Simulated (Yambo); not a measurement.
Here is a Yambo 5.3.0 calculation.

Contents of optics0.in:

```
optics
chi
Chimod= "IP"
% BndsRnXd
 1 | 30 |
%
% LongDrXd
 0 | 1 | 0 |
%
% QpntsRXd
 1 | 1 |
%
% EnRngeXd
 0 | 15 | eV
%
% DmRngeXd
 0.1 | 0.1 | eV
%
ETStpsXd= 150
```

Contents of scf.in:

```
&CONTROL
  calculation = 'scf'
  prefix = 'pwscf'
  outdir = './tmp'
  pseudo_dir = './pseudo'
/
&SYSTEM
  ibrav = 0
  A = 3.37007092
  nat = 2
  ntyp = 2
  ecutwfc = 100
  nbnd = 22
  occupations = 'smearing'
  smearing = 'fd'
  degauss = 0.00367493
  force_symmorphic = .true.
/
&ELECTRONS
  conv_thr = 4d-10
  electron_maxstep = 120
  mixing_beta = 0.5
/
ATOMIC_SPECIES
Lu   174.9668 Lu.upf
N     14.0070 N.upf
CELL_PARAMETERS alat
   0.0000000000    0.7071067810    0.7071067810
   0.7071067810    0.0000000000    0.7071067810
   0.7071067810    0.7071067810    0.0000000000
ATOMIC_POSITIONS alat
Lu     0.0000000000    0.0000000000    0.0000000000
N      0.7071067810    0.7071067810    0.7071067810
K_POINTS automatic
12 12 12 0 0 0
```

The input nscf.in:

```
&CONTROL
  calculation = 'nscf'
  prefix = 'pwscf'
  outdir = './tmp'
  pseudo_dir = './pseudo'
/
&SYSTEM
  ibrav = 0
  A = 3.37007092
  nat = 2
  ntyp = 2
  ecutwfc = 100
  nbnd = 35
  occupations = 'smearing'
  smearing = 'fd'
  degauss = 0.00367493
  force_symmorphic = .true.
/
&ELECTRONS
  conv_thr = 1d-08
  diago_full_acc = .true.
  diago_thr_init = 1d-06
/
ATOMIC_SPECIES
Lu   174.9668 Lu.upf
N     14.0070 N.upf
CELL_PARAMETERS alat
   0.0000000000    0.7071067810    0.7071067810
   0.7071067810    0.0000000000    0.7071067810
   0.7071067810    0.7071067810    0.0000000000
ATOMIC_POSITIONS alat
Lu     0.0000000000    0.0000000000    0.0000000000
N      0.7071067810    0.7071067810    0.7071067810
K_POINTS automatic
12 12 12 0 0 0
```

Potentials or basis: PseudoDojo 0.4.1 SR PBEsol standard.

The run is started by

```sh
$ OMP_NUM_THREADS=1 pw.x -in scf.in > scf.out
$ OMP_NUM_THREADS=1 pw.x -in nscf.in > nscf.out
$ cd tmp/pwscf.save; p2y; mv SAVE ../..; cd ../..
$ OMP_NUM_THREADS=1 yambo
$ OMP_NUM_THREADS=1 yambo -F optics0.in -J optics0 -C optics0_out
```

Problem. What does it give for the band gap on the k mesh, mean-field level?

Solution. None (metal or under the smearing width).

Dielectric function (along the field direction of the input):
```
energy (eV)  real part  imaginary part
       0.30      18.56            1.20
       0.60      21.60           11.25
       1.01      14.94            4.36
       1.41       7.62            6.99
       1.71       7.17            4.60
       2.11       6.82            7.92
       2.52       8.36            7.99
       2.92       8.01            5.46
       3.22       5.35            6.64
       3.62       5.08            5.59
       4.03       6.93            5.81
       4.43       5.01            6.29
       4.73       4.58            5.97
       5.13       5.88            4.30
       5.54       5.01            4.54
       5.94       4.80            5.79
       6.24       4.40            5.42
       6.64       2.50            7.01
       7.05       2.96            4.45
       7.45       5.56            6.30
       7.75       2.32            8.30
       8.15       1.46            6.81
       8.56       1.48            5.54
       8.96       2.27            6.18
       9.26       1.27            7.80
       9.66       0.20            6.43
      10.07      -0.28            6.19
      10.47      -0.56            6.19
      10.77      -1.22            5.42
      11.17      -2.48            4.87
      11.58      -2.26            3.91
      11.98      -2.32            2.48
      12.28      -1.60            2.66
      12.68      -1.25            2.25
      13.09      -1.25            1.73
      13.49      -1.15            2.13
      13.79      -0.88            1.86
      14.19      -0.75            1.68
      14.60      -1.09            1.58
      15.00      -0.51            1.03
```

Caveat: the intraband (Drude) term of the metal is left out; the ground state has no gap, which makes the many-body step unreliable; independent-particle spectra lack excitons. The run has no spin-orbit coupling, so splittings on Lu are missing.

Timing: the Yambo run behind this (2 atoms in its input) took 5.3 s on one thread of Arm Neoverse V2. The host was shared, so the time is rough. The ground-state run before it isn't counted.
